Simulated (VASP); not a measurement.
Wanted: the native input for a VASP 6.6.1 run.

```
Task                   : single point
Functional             : PBE
Potentials or basis    : VASP PAW PBE potentials, release 64 (Lu, I, O)
Cutoff                 : 520 eV
k mesh                 : 7 × 7 × 3
Occupations            : fermi-dirac, width 0.05 eV
Spin                   : no spin polarisation
Further INCAR settings : ALGO = Normal; EDIFF = 1e-07; NBANDS = 47
```

The structure of LuIO lies in POSCAR:

```
LuIO
1.0
    3.8585000000      0.0000000000      0.0000000000
    0.0000000000      3.8585000000      0.0000000000
    0.0000000000      0.0000000000      9.1890000000
Lu I O
2 2 2
Direct
    0.5006240000      0.0098660000      0.6241420000
    0.0086410000      0.5008060000      0.3792330000
    0.0009620000      0.5098550000      0.8175620000
    0.4949270000     -0.0177710000      0.1791770000
    0.4839550000      0.4982790000      0.5017860000
   -0.0162300000      0.0057320000      0.5029290000
```

The cell isn't the ideal one: atoms moved at random, drawn with an rms of 0.05 Å.

One way to write it, as run:

INCAR

```
PREC     = Accurate       # precision mode
ENCUT    = 520            # plane-wave cutoff, eV
EDIFF    = 1E-7           # SCF threshold, eV
ISMEAR   = -1             # smearing method
SIGMA    = 0.05           # smearing width, eV
LREAL    = False          # projectors in reciprocal space
LASPH    = True           # aspherical terms in the spheres
NELM     = 60             # most SCF steps
ALGO     = Normal         # electronic algorithm
ISIF     = 2              # what is computed and relaxed
LWAVE    = False          # write WAVECAR
LCHARG   = False          # write CHGCAR
GGA      = PE             # functional
NBANDS   = 47             # bands
```

KPOINTS

```
regular mesh
0
Gamma
  7 7 3
```

Potentials or basis: VASP PAW PBE potentials, release 64 (Lu, I, O).

The run is started by

```console
$ cat potpaw_PBE.64/Lu/POTCAR potpaw_PBE.64/I/POTCAR potpaw_PBE.64/O/POTCAR > POTCAR
$ mpirun -np 1 vasp_std > vasp.out
```

It gave:

| Quantity | Value |
| --- | --- |
| Pressure | 1.2 GPa |
| Largest force | 0.994 eV/Å |
| Band gap on the k mesh | 3.42 eV, indirect (least direct gap 3.54 eV) |

Caveat: spin-orbit coupling is left out, which moves the levels of the heavy elements; an odd mesh through Γ misses points on the zone boundary, where band edges often lie.

It took 5.7 min on 1 thread of Intel(R) Xeon(R) 6975P-C (Granite Rapids), on a shared host, peak memory 0.54 GiB.
